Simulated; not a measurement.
# AlAu (Pm-3m): a series of runs

Runs on AlAu. Level: PBEsol. Tasks: band structure.

Program: an electronic-structure code. These are calculated values, not measurements. Logs are shortened: lines on timing, memory, paths and dates and some standing lists are left out, and cuts for length are marked.

## 1. Starting point

Symmetry: Pm-3m, No. 221, cubic system. The conventional cell has a = 3.224 Å, b = 3.224 Å, c = 3.224 Å, α = 90.00°, β = 90.00°, γ = 90.00°. Au (site symmetry m-3m) is surrounded by 8 Al at 2.79 Å. Al (site symmetry m-3m) has 8 Au at 2.79 Å as nearest neighbours.

The cell comes from a database or a generator and needn't be the stable form of this composition.

## 2. Band structure, PBEsol

input.yaml

```yaml
crystal:
  lattice:
    - [3.223942, 0.0, 0.0]
    - [0.0, 3.223942, 0.0]
    - [0.0, 0.0, 3.223942]
  atoms:
    - { symbol: Au, position: [0.5, 0.5, 0.5] }
    - { symbol: Al, position: [0.0, 0.0, 0.0] }
kpoints:
  mp_grid: { grid: [8, 8, 8] }
  band_path:
    path:
      - [0.0, 0.0, 0.0]
      - [0.0, 0.5, 0.0]
      - [0.5, 0.5, 0.0]
      - [0.0, 0.0, 0.0]
      - [0.5, 0.5, 0.5]
      - [0.0, 0.5, 0.0]
    npoints: 8
scf:
  occupations: { method: fermi_dirac, width: 0.05 }
hamiltonian:
  xc: pbesol
  pseudopotentials: { kind: all_electron, lapw: { basis_error: 0.001 } }
output:
  forces: true
  stress: true
  eigenvalues: true
```

Potentials or basis: all-electron LAPW, scalar-relativistic.

The run is started by

```bash
> dft run input.yaml --threads 1 --pin off --max-ram 3072MiB --backend cpu --events-out ev --progress --plain --runs-dir out
```

Output:

```text
Warning: RAYON_NUM_THREADS=1 ignored (pool sized by the plan → 1); use --threads N
LAPW: plane waves up to 7.372 Å⁻¹, error target 1.0e-3 eV per atom; small_component_spin mean_spin; Al in spheres of 1.233 Å, 11 of its electrons in bands, Dirac shells []; Au in spheres of 1.559 Å, 33 of its electrons in bands, Dirac shells [] (how accurate: hamiltonian.pseudopotentials.lapw.basis_error, Limitations)
Engine: dft, x86_64-unknown-linux-gnu
Pseudopotentials: kind: all_electron
Pseudopotential: Au, LAPW, valence charge 33, lapw/all_electron/scalar/gaussian/Au, Koelling and Harmon's equation, gaussian nucleus
Pseudopotential: Al, LAPW, valence charge 11, lapw/all_electron/scalar/gaussian/Al, Koelling and Harmon's equation, gaussian nucleus
Functional definition: PBEsol
  exchange = pbesol_x
  correlation = pbesol_c
Crystal: 2 atoms, lattice volume = 33.509 Å³
Basis set: ecut = 207.0499047799021 eV, 251 PW (Γ), exchange–correlation at level 2
Bands: 27, of which v1, the nominal top of the filled ones, is band 22 counted from 1 (21 counted from 0)
Symmetry: 48 space group operations
Space group: Pm-3m (ITA 221), of the structure as read, at distance tolerance 3.2e-5 Å
k-points: 35 of 512
Non-local potential: Au, projectors of the file, none
Non-local potential: Al, projectors of the file, none
Initial density: superposition of atomic densities (chi_scale 0.1, normalization cell, long waves kept (reshape's long-wave potential 0.00 eV rms))
Initial wavefunctions: plane waves of lowest kinetic energy (no species holds an atomic orbital)
Functional: x = pbesol(κ = 0.804, μ = 0.12345679012345678), c = pbesol(β = 0.046)
iter 1 solved again at ethr=3.86e-4 eV; its pass at ethr=1.00e-1 eV (dr2=1.70e-1 eV) is discarded
SCF iter   1: F=—  HF=-523678.619683 eV  |F-HF|=—  |Δ(HF+E_count)|=         —  Δρ=2.44e-2  dr2=1.70e-1  ethr=3.86e-4  ⟨swp⟩=2.7  Hψ=6124  notcnv=0
preconditioner: auto → Kerker (q_TF=auto, 2.855 Å⁻¹)  [metal: Δε(μ)=0.027 eV  Ē_g=10.272 eV  σ=0.050 eV  W_gap=0.13  n_scr=18 (ndim 8)  ℏωp=24.0 eV  f_vac=0.000  D(μ)=1.44/eV (n_scr^D=18)]
SCF iter   2: F=—  HF=-523678.093901 eV  |F-HF|=—  |Δ(HF+E_count)|=   5.26e-1  Δρ=1.67e-2  dr2=1.71e-1  ethr=3.86e-4  ⟨swp⟩=3.0  Hψ=3193  notcnv=0
SCF iter   3: F=—  HF=-523677.805835 eV  |F-HF|=—  |Δ(HF+E_count)|=   2.88e-1  Δρ=8.81e-3  dr2=3.48e-2  ethr=3.86e-4  ⟨swp⟩=2.1  Hψ=2847  notcnv=0
SCF iter   4: F=—  HF=-523677.794512 eV  |F-HF|=—  |Δ(HF+E_count)|=         —  Δρ=4.42e-3  dr2=1.06e-2  ethr=7.91e-5  ⟨swp⟩=2.0  Hψ=2692  notcnv=0
the basis was enlarged: its passes take 463.5 KiB over the memory plan, 1 of 1 planned eigensolver slots
SCF iter   5: F=—  HF=-523677.791822 eV  |F-HF|=—  |Δ(HF+E_count)|=   2.69e-3  Δρ=2.03e-3  dr2=2.37e-3  ethr=2.42e-5  ⟨swp⟩=2.0  Hψ=2684  notcnv=0
iter 6 solved again at ethr=1.05e-7 eV; its pass at ethr=5.38e-6 eV (dr2=4.63e-5 eV) is discarded
SCF iter   6: F=—  HF=-523677.791367 eV  |F-HF|=—  |Δ(HF+E_count)|=   4.55e-4  Δρ=3.31e-4  dr2=4.61e-5  ethr=1.05e-7  ⟨swp⟩=2.0  Hψ=4611  notcnv=0
SCF iter   7: F=—  HF=-523677.791352 eV  |F-HF|=—  |Δ(HF+E_count)|=   1.51e-5  Δρ=1.86e-4  dr2=1.52e-5  ethr=1.05e-7  ⟨swp⟩=2.0  Hψ=2679  notcnv=0
SCF iter   8: F=—  HF=-523677.791349 eV  |F-HF|=—  |Δ(HF+E_count)|=   2.95e-6  Δρ=6.17e-5  dr2=2.04e-6  ethr=3.45e-8  ⟨swp⟩=2.0  Hψ=2679  notcnv=0
SCF iter   9: F=—  HF=-523677.791349 eV  |F-HF|=—  |Δ(HF+E_count)|=   1.88e-7  Δρ=2.46e-5  dr2=1.90e-7  ethr=4.64e-9  ⟨swp⟩=2.0  Hψ=2679  notcnv=0
SCF iter  10: F=-523677.791349 eV  HF=-523677.791349 eV  |F-HF|=9.90e-10  |Δ(HF+E_count)|=   5.00e-8  Δρ=6.65e-6  dr2=1.33e-8  ethr=4.31e-10  ⟨swp⟩=2.0  Hψ=2679  notcnv=0
SCF 1 converged in 10 iterations: F = -523677.791349 eV  dr2 = 1.33e-8
NSCF: frozen V_eff on 41 k-points
SCF converged after 10 iterations
Free energy (F): -523677.791349 eV
Harris-Foulkes:  -523677.791349 eV  (|F-HF|=9.90e-10)
Internal energy: -523677.784289 eV  (E = F + TS)
E sigma→0 (E₀):  -523677.787819 eV
Entropy (-TS):   -0.007060 eV (-3.530 meV/atom)
Fermi energy:    18.337154 eV
--- Per-component energies (eV) ---
  E_band       = -1552.656991
  E_kinetic    = 595908.089333
  E_xc         = -10264.567195
  E_electrostatic = -1109321.306426  (all electrons and nuclei)
  E_smearing   = -0.007060  (= −TS)
  E_closure    = -0.000000  (closes the sum)
  E_atoms      = -523669.244008  (free atoms, spherical and without spin; not in F)
  Σ components = -523677.791349   (vs F -523677.791349, Δ=0.00e0)
  Basis errors (estimates in eV, not in F): energy 2.7e-4 per atom: plane waves 2.3e-4 (1.2e-4 summed), levels above the bands 5.2e-34, relativity 6.0e-9, radial functions 4.2e-5, core shells 5.9e-7; eigenvalues (radial functions only) 2.0e-6; not estimated: angular momenta, meshes, grids; target (lapw.basis_error) 1.0e-3; muffin-tin radii Al 1.233 Å, Au 1.559 Å
--- Forces (eV/Å), atoms counted from 1 ---
  atom   1  Au     0.00000000    -0.00000000    -0.00000000
  atom   2  Al    -0.00000000     0.00000000     0.00000000
  max |Σ_I F_I| component: 5.92e-31 eV/Å
--- Stress (GPa, compression-positive) ---
       -5.145390      -0.000000       0.000000
       -0.000000      -5.145390       0.000000
        0.000000       0.000000      -5.145390
  P = ⅓ Tr σ = -5.1454 GPa (-51.454 kbar)
--- Band table (eV; the first three rows and the last of 35) ---
  k-point 0: bands = ["-88.4819", "-85.7840", "-61.5745", "-61.5540", "-61.5540", "-61.5540", "-61.5376", "-61.5376", "-61.5376", "-47.4667", "-47.4667", "-47.4667", "-39.8371", "-39.8371", "-39.8371", "6.9964", "11.7474", "11.7474", "13.6423", "13.6423", "13.6423", "21.1482", "21.1482", "21.1482", "24.9683", "25.7225", "25.7225"]
  k-point 1: bands = ["-88.4818", "-85.7840", "-61.5745", "-61.5540", "-61.5540", "-61.5540", "-61.5376", "-61.5376", "-61.5376", "-47.4670", "-47.4667", "-47.4667", "-39.8415", "-39.8368", "-39.8368", "7.2507", "11.7960", "11.8403", "13.4909", "13.4909", "13.6587", "19.5047", "21.5386", "21.5386", "25.3873", "25.4674", "27.4318"]
  k-point 2: bands = ["-88.4816", "-85.7840", "-61.5745", "-61.5540", "-61.5539", "-61.5539", "-61.5377", "-61.5376", "-61.5376", "-47.4678", "-47.4666", "-47.4666", "-39.8521", "-39.8361", "-39.8361", "7.9855", "11.9171", "11.9956", "13.1604", "13.1604", "13.6985", "17.1754", "22.5865", "22.5865", "24.8750", "25.7852", "30.3286"]
  k-point 34: bands = ["-88.4800", "-85.7837", "-61.5745", "-61.5539", "-61.5539", "-61.5539", "-61.5377", "-61.5377", "-61.5377", "-47.4686", "-47.4686", "-47.4686", "-39.8619", "-39.8619", "-39.8619", "11.2237", "11.2237", "11.2237", "14.5244", "14.5244", "17.9004", "19.2343", "19.2343", "19.2343", "20.4368", "21.9216", "21.9216"]
```

It took 11 s on 1 thread of Intel Xeon Platinum 8488C (Sapphire Rapids), shared host; peak memory 0.34 GiB.

Results:

| Item | Value |
| --- | --- |
| Free energy | -523677.7913 eV |
| Pressure | -5.1 GPa |
| Band gap along the path | none (metal or under the smearing width) |

Levels at the corners of the path, in eV from the Fermi level:
```tsv
point	band 20	band 21	band 22	band 23	band 24	band 25
Γ	-4.69	-4.69	2.81	2.81	2.81	6.63
X	-5.58	-4.58	-3.29	5.75	7.25	7.25
M	-3.86	-3.48	-3.48	-1.28	0.72	7.15
Γ	-4.69	-4.69	2.81	2.81	2.81	6.63
R	-3.81	-0.44	0.90	0.90	0.90	2.10
X	-5.58	-4.58	-3.29	5.75	7.25	7.25
```

Caveat: spin-orbit coupling is left out, which moves the levels of the heavy elements.

## 3. Band structure, PBEsol

Changes to input.yaml since step 2:

```diff
@@ -23,3 +23,6 @@
   xc: pbesol
-  pseudopotentials: { kind: all_electron, lapw: { basis_error: 0.001 } }
+  pseudopotentials:
+    kind: all_electron
+    lapw: { basis_error: 0.001 }
+    relativity: none
 output:
```

Potentials or basis: all-electron LAPW, non-relativistic.

The run is started by

```bash
> dft run input.yaml --threads 1 --pin off --max-ram 3072MiB --backend cpu --events-out ev --progress --plain --runs-dir out
```

Output:

```text
Warning: RAYON_NUM_THREADS=1 ignored (pool sized by the plan → 1); use --threads N
LAPW: plane waves up to 7.377 Å⁻¹, error target 1.0e-3 eV per atom; Al in spheres of 1.233 Å, 11 of its electrons in bands, Dirac shells []; Au in spheres of 1.559 Å, 33 of its electrons in bands, Dirac shells [] (how accurate: hamiltonian.pseudopotentials.lapw.basis_error, Limitations)
Engine: dft, x86_64-unknown-linux-gnu
Pseudopotentials: kind: all_electron
Pseudopotential: Au, LAPW, valence charge 33, lapw/all_electron/none/Au, Schrödinger's equation, point nucleus
Pseudopotential: Al, LAPW, valence charge 11, lapw/all_electron/none/Al, Schrödinger's equation, point nucleus
Functional definition: PBEsol
  exchange = pbesol_x
  correlation = pbesol_c
Crystal: 2 atoms, lattice volume = 33.509 Å³
Basis set: ecut = 207.34799336996724 eV, 251 PW (Γ), exchange–correlation at level 2
Bands: 27, of which v1, the nominal top of the filled ones, is band 22 counted from 1 (21 counted from 0)
Symmetry: 48 space group operations
Space group: Pm-3m (ITA 221), of the structure as read, at distance tolerance 3.2e-5 Å
k-points: 35 of 512
Non-local potential: Au, projectors of the file, none
Non-local potential: Al, projectors of the file, none
Initial density: superposition of atomic densities (chi_scale 0.1, normalization cell, long waves kept (reshape's long-wave potential 0.00 eV rms))
Initial wavefunctions: plane waves of lowest kinetic energy (no species holds an atomic orbital)
Functional: x = pbesol(κ = 0.804, μ = 0.12345679012345678), c = pbesol(β = 0.046)
iter 1 solved again at ethr=6.18e-4 eV; its pass at ethr=1.00e-1 eV (dr2=2.72e-1 eV) is discarded
SCF iter   1: F=—  HF=-492710.718280 eV  |F-HF|=—  |Δ(HF+E_count)|=         —  Δρ=2.65e-2  dr2=2.73e-1  ethr=6.18e-4  ⟨swp⟩=2.6  Hψ=6078  notcnv=0
preconditioner: auto → Resta (q_TF=auto, 2.855 Å⁻¹)  ε∞=5.9  [insulator: Δε(μ)=0.132 eV  Ē_g=10.874 eV  σ=0.050 eV  W_gap=0.51  n_scr=18 (ndim 8)  ℏωp=24.0 eV  f_vac=0.000  D(μ)=0.51/eV (n_scr^D=0)  ε∞_Penn≈5.9]
SCF iter   2: F=—  HF=-492710.147237 eV  |F-HF|=—  |Δ(HF+E_count)|=   5.71e-1  Δρ=9.52e-3  dr2=4.39e-2  ethr=6.18e-4  ⟨swp⟩=3.0  Hψ=3164  notcnv=0
preconditioner: auto → Kerker (q_TF=auto, 2.855 Å⁻¹)  [metal: Δε(μ)=0.061 eV  Ē_g=12.118 eV  σ=0.050 eV  W_gap=0.28  n_scr=18 (ndim 8)  ℏωp=24.0 eV  f_vac=0.000  D(μ)=0.79/eV (n_scr^D=6)]
SCF iter   3: F=—  HF=-492709.952414 eV  |F-HF|=—  |Δ(HF+E_count)|=   1.95e-1  Δρ=6.73e-3  dr2=1.27e-2  ethr=9.98e-5  ⟨swp⟩=2.8  Hψ=2889  notcnv=0
SCF iter   4: F=—  HF=-492709.946469 eV  |F-HF|=—  |Δ(HF+E_count)|=         —  Δρ=3.42e-3  dr2=3.92e-3  ethr=2.89e-5  ⟨swp⟩=2.0  Hψ=2677  notcnv=0
the basis was enlarged: its passes take 307.4 KiB over the memory plan, 1 of 1 planned eigensolver slots
SCF iter   5: F=—  HF=-492709.945909 eV  |F-HF|=—  |Δ(HF+E_count)|=   5.60e-4  Δρ=1.55e-3  dr2=9.23e-4  ethr=8.92e-6  ⟨swp⟩=2.0  Hψ=2675  notcnv=0
iter 6 solved again at ethr=5.79e-8 eV; its pass at ethr=2.10e-6 eV (dr2=2.55e-5 eV) is discarded
SCF iter   6: F=—  HF=-492709.945963 eV  |F-HF|=—  |Δ(HF+E_count)|=   5.33e-5  Δρ=2.70e-4  dr2=2.54e-5  ethr=5.79e-8  ⟨swp⟩=2.0  Hψ=4608  notcnv=0
SCF iter   7: F=—  HF=-492709.945960 eV  |F-HF|=—  |Δ(HF+E_count)|=   2.86e-6  Δρ=9.26e-5  dr2=2.40e-6  ethr=5.78e-8  ⟨swp⟩=2.0  Hψ=2675  notcnv=0
SCF iter   8: F=—  HF=-492709.945960 eV  |F-HF|=—  |Δ(HF+E_count)|=   9.23e-8  Δρ=3.10e-5  dr2=5.53e-7  ethr=5.44e-9  ⟨swp⟩=2.0  Hψ=2675  notcnv=0
SCF iter   9: F=—  HF=-492709.945960 eV  |F-HF|=—  |Δ(HF+E_count)|=   1.55e-7  Δρ=1.55e-5  dr2=1.54e-7  ethr=1.26e-9  ⟨swp⟩=2.0  Hψ=2675  notcnv=0
SCF iter  10: F=-492709.945960 eV  HF=-492709.945960 eV  |F-HF|=1.11e-9  |Δ(HF+E_count)|=   4.18e-8  Δρ=3.31e-6  dr2=3.45e-9  ethr=3.50e-10  ⟨swp⟩=2.0  Hψ=2675  notcnv=0
SCF 1 converged in 10 iterations: F = -492709.945960 eV  dr2 = 3.45e-9
NSCF: frozen V_eff on 41 k-points
SCF converged after 10 iterations
Free energy (F): -492709.945960 eV
Harris-Foulkes:  -492709.945960 eV  (|F-HF|=1.11e-9)
Internal energy: -492709.938833 eV  (E = F + TS)
E sigma→0 (E₀):  -492709.942396 eV
Entropy (-TS):   -0.007127 eV (-3.563 meV/atom)
Fermi energy:    19.177665 eV
--- Per-component energies (eV) ---
  E_band       = -1636.869360
  E_kinetic    = 492572.494908
  E_xc         = -9679.245110
  E_electrostatic = -975603.188631  (all electrons and nuclei)
  E_smearing   = -0.007127  (= −TS)
  E_closure    = 0.000000  (closes the sum)
  E_atoms      = -492703.215429  (free atoms, spherical and without spin; not in F)
  Σ components = -492709.945960   (vs F -492709.945960, Δ=0.00e0)
  Basis errors (estimates in eV, not in F): energy 2.6e-4 per atom: plane waves 2.3e-4 (1.2e-4 summed), levels above the bands 3.2e-54, relativity 0.0e0, radial functions 3.4e-5, core shells 5.3e-7; eigenvalues (radial functions only) 2.1e-6; not estimated: angular momenta, meshes, grids; target (lapw.basis_error) 1.0e-3; muffin-tin radii Al 1.233 Å, Au 1.559 Å
--- Forces (eV/Å), atoms counted from 1 ---
  atom   1  Au     0.00000000    -0.00000000    -0.00000000
  atom   2  Al    -0.00000000    -0.00000000     0.00000000
  max |Σ_I F_I| component: 5.78e-30 eV/Å
--- Stress (GPa, compression-positive) ---
       10.095893       0.000000       0.000000
        0.000000      10.095893       0.000000
        0.000000       0.000000      10.095893
  P = ⅓ Tr σ = 10.0959 GPa (100.959 kbar)
--- Band table (eV; the first three rows and the last of 35) ---
  k-point 0: bands = ["-84.4900", "-74.0729", "-74.0578", "-74.0578", "-74.0578", "-74.0459", "-74.0459", "-74.0459", "-64.0252", "-46.6562", "-46.6562", "-46.6562", "-33.7188", "-33.7188", "-33.7188", "8.2669", "11.1834", "11.1834", "12.9276", "12.9276", "12.9276", "21.7221", "21.7221", "21.7221", "25.7086", "25.7086", "27.8219"]
  k-point 1: bands = ["-84.4899", "-74.0729", "-74.0578", "-74.0578", "-74.0578", "-74.0459", "-74.0459", "-74.0459", "-64.0247", "-46.6566", "-46.6562", "-46.6562", "-33.7261", "-33.7183", "-33.7183", "8.5075", "11.2254", "11.2976", "12.7984", "12.7984", "12.9418", "20.2154", "22.0910", "22.0910", "25.4909", "26.5495", "28.9423"]
  k-point 2: bands = ["-84.4899", "-74.0729", "-74.0578", "-74.0578", "-74.0578", "-74.0459", "-74.0459", "-74.0459", "-64.0235", "-46.6574", "-46.6561", "-46.6561", "-33.7438", "-33.7169", "-33.7169", "9.1908", "11.3295", "11.5696", "12.5098", "12.5098", "12.9765", "17.9009", "23.0986", "23.0986", "24.9775", "27.1325", "30.6835"]
  k-point 34: bands = ["-84.4895", "-74.0729", "-74.0578", "-74.0578", "-74.0578", "-74.0459", "-74.0459", "-74.0459", "-64.0152", "-46.6582", "-46.6582", "-46.6582", "-33.7594", "-33.7594", "-33.7594", "10.8134", "10.8134", "10.8134", "13.7218", "13.7218", "18.3056", "20.0043", "20.0043", "20.0043", "21.7750", "21.7750", "21.7750"]
```

bands.tsv:

```text
# k_distance	band_0	band_1	band_2	band_3	band_4	band_5	band_6	band_7	band_8	band_9	band_10	band_11	band_12	band_13	band_14	band_15	band_16	band_17	band_18	band_19	band_20	band_21	band_22	band_23	band_24	band_25	band_26
# fermi_ev = 19.177665
[... 49 lines left out ...]
6.220642	-103.667474	-93.250539	-93.235495	-93.235480	-93.235480	-93.223577	-93.223516	-93.223516	-83.199266	-65.836241	-65.833739	-65.833733	-52.945953	-52.894442	-52.894410	-8.193579	-7.845536	-7.637509	-7.088760	-6.568057	-6.211234	-3.971758	4.700740	6.300419	6.633401	6.885244	7.865906
6.392903	-103.667485	-93.250539	-93.235496	-93.235481	-93.235481	-93.223577	-93.223514	-93.223514	-83.199522	-65.836250	-65.833648	-65.833648	-52.946330	-52.892718	-52.892718	-8.306159	-7.693812	-7.520841	-7.031764	-7.031764	-6.151615	-3.982974	5.103168	7.141512	7.141512	7.201050	7.201050
```

Wall time 7.9 s (1 thread of Intel Xeon Platinum 8488C (Sapphire Rapids), shared host); peak memory 0.34 GiB.

Results:

| Item | Value |
| --- | --- |
| Free energy | -492709.9460 eV |
| Pressure | 10.1 GPa |
| Band gap along the path | none (metal or under the smearing width) |

Levels at the corners of the path, in eV from the Fermi level:
```csv
point,band 20,band 21,band 22,band 23,band 24,band 25
Γ,-6.25,-6.25,2.54,2.54,2.54,6.53
X,-7.03,-6.15,-3.98,5.10,7.14,7.14
M,-5.50,-3.76,-3.76,-0.29,0.11,6.62
Γ,-6.25,-6.25,2.54,2.54,2.54,6.53
R,-5.46,-0.87,0.83,0.83,0.83,2.60
X,-7.03,-6.15,-3.98,5.10,7.14,7.14
```

Caveat: relativity is left out, which matters for the heavier elements; spin-orbit coupling is left out, which moves the levels of the heavy elements.

(Continued in part 2 of 2.)
